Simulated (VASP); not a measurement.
Write the native input for VASP 6.6.1 that does the following.

```yaml
Task: single point
Functional: PBE
Potentials_or_basis: VASP PAW PBE potentials, release 64 (K_sv, Se)
Cutoff: 520 eV
k_mesh: 6 × 6 × 6
Occupations: gaussian, width 0.02 eV
Spin: no spin polarisation
Dipole_correction: no
Further_INCAR_settings: ALGO = Normal; EDIFF = 1e-06; NBANDS = 19
```

The structure of K2Se lies in POSCAR:

```
K2Se
1.0
    0.0000000000      3.8724769918      3.8724769918
    3.8724769918      0.0000000000      3.8724769918
    3.8724769918      3.8724769918      0.0000000000
K Se
2 1
Direct
    0.2500000000      0.2500000000      0.2500000000
    0.7500000000      0.7500000000      0.7500000000
    0.0000000000      0.0000000000      0.0000000000
```

One way to write it, as run:

INCAR

```
SYSTEM = K2Se
ALGO     = Normal         ! electronic algorithm
EDIFF    = 1E-6           ! SCF threshold, eV
ENCUT    = 520            ! plane-wave cutoff, eV
GGA      = PE             ! functional
ISIF     = 2              ! what is computed and relaxed
ISMEAR   = 0              ! smearing method
LASPH    = .TRUE.         ! aspherical terms in the spheres
LCHARG   = .TRUE.         ! write CHGCAR
LELF     = .TRUE.         ! ELF
LREAL    = .FALSE.        ! projectors in reciprocal space
LVHAR    = .TRUE.       
LWAVE    = .FALSE.        ! write WAVECAR
NBANDS   = 19             ! bands
NELM     = 80             ! most SCF steps
PREC     = Accurate       ! precision mode
SIGMA    = 0.02           ! smearing width, eV
```

KPOINTS

```
k-points
0
G
  6 6 6
  0 0 0
```

Potentials or basis: VASP PAW PBE potentials, release 64 (K_sv, Se).

Launch:

```bash
$ cat potpaw_PBE.64/K_sv/POTCAR potpaw_PBE.64/Se/POTCAR > POTCAR
$ mpirun -np 1 vasp_std > vasp.out
```

It gave:

```
Pressure               : 0.0 GPa
Band gap on the k mesh : 2.09 eV, indirect (least direct gap 2.21 eV)
```

Wall time 29 s on 1 thread of Intel(R) Xeon(R) 6975P-C (Granite Rapids), on a shared host, peak memory 0.24 GiB.
